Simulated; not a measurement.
Runs of the program on Cu3Ni. It takes space group Cmmm (No. 65, orthorhombic). Conventional cell: a = 2.632 Å, b = 4.121 Å, c = 8.246 Å, α = 90.00°, β = 90.00°, γ = 90.00°. Around Cu (site symmetry mm2) lie 2 Ni at 2.42 Å and 8 Cu at 2.44 to 2.63 Å. Around Cu (site symmetry mmm) lie 10 Cu at 2.44 to 2.63 Å. Ni (site symmetry mmm) is surrounded by 4 Cu at 2.42 Å and 6 Ni at 2.44 to 2.63 Å. The cell comes from a database or a generator and needn't be the stable form of this composition.

```tsv
task	level	cutoff (eV)	basis error allowed	pressure (GPa)	moment (μB)	largest force (eV/Å)
single point	PBEsol	332	0.001 eV/atom	-1.5	0.00	0.01
band structure	PBEsol	308	0.002 eV/atom	-1.5	0.00	0.01
band structure	LDA	308	0.002 eV/atom	-8.3	0.00	0.02
band structure	r2SCAN	308	0.002 eV/atom	0.1	(a)	0.01
```

Alike in all rows: potentials or basis all-electron LAPW, scalar-relativistic; spin collinear, ferromagnetic start; cell as given; k mesh 12 × 12 × 4; smearing fermi-dirac 0.05 eV.

Problem. Fill in the values left out.

Solution. (a) 0.19.

Not every run made on this cell is shown here.

Wall time of the runs with 4 atoms in the input: PBEsol single point, 1.7 min; PBEsol band structure, 2.2 min; LDA band structure, 2.2 min; r2SCAN band structure, 2.4 min. They ran on 4 threads of AMD EPYC 7R43 (Zen 3) or Arm Neoverse V2. This isn't a like-for-like benchmark. The hosts were shared with other jobs. The program was a development build.
